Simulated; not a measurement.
# How far is PAW off for TiS?

```xyz
2
Lattice="3.2672 0.0000 0.0000 -1.6336 2.8295 0.0000 0.0000 0.0000 3.2171" Properties=species:S:1:pos:R:3 pbc="T T T"
Ti    1.6336    0.9432    0.0000
S     0.0000    0.0000    1.6085
```

Atoms are numbered in the order listed.

The cell is the one relaxed in the Materials Project (mp-1018028), not relaxed further here; entries there can be hypothetical.

Levels of theory: DFT, PBEsol, PAW with the program's default frozen-core files, scalar-relativistic; DFT, PBEsol, all-electron LAPW, scalar-relativistic.

For PAW: a Γ-centred 13×13×11 k mesh, Fermi–Dirac smearing of 0.05 eV, cutoff 420 eV, no spin polarisation; the PAW files were made with PBE, and the program remakes their frozen cores for this functional. LAPW targets a basis error of 0.25 meV/atom. The runs share mesh, smearing and spin set-up. Plane-wave (PAW) pressures include the program's estimate of the Pulay term.

Stress and pressure are positive in compression.

Levels count from the Fermi level.

PAW results:

| quantity | PAW |
| --- | --- |
| pressure (GPa) | -5.54 |
| stress xx (GPa) | -5.33 |
| stress zz (GPa) | -5.96 |
| highest filled level at H (eV) | -0.133 |
| lowest empty level at H (eV) | 2.109 |
| highest filled level at M (eV) | -1.832 |
| lowest empty level at M (eV) | 0.835 |
| highest filled level at L (eV) | -0.617 |
| lowest empty level at L (eV) | 2.037 |

(1) What does full-potential LAPW give for the same quantities?

## Answers

(1) 
| quantity | LAPW |
| --- | --- |
| pressure (GPa) | -5.53 |
| stress xx (GPa) | -5.32 |
| stress zz (GPa) | -5.94 |
| highest filled level at H (eV) | -0.133 |
| lowest empty level at H (eV) | 2.110 |
| highest filled level at M (eV) | -1.832 |
| lowest empty level at M (eV) | 0.835 |
| highest filled level at L (eV) | -0.617 |
| lowest empty level at L (eV) | 2.035 |

Time and hardware: of two timed runs behind this (inputs of 2 atoms), the shorter took 15 s of wall time and the longer 27 s, on one thread of Intel Xeon Platinum 8488C (Sapphire Rapids). Launch command: `dft run input.yaml --threads 1 --pin off --max-ram 2048MiB --backend cpu --events-out ev --progress --plain --runs-dir out`. The hosts were shared, so the times are rough. The program was a development build.
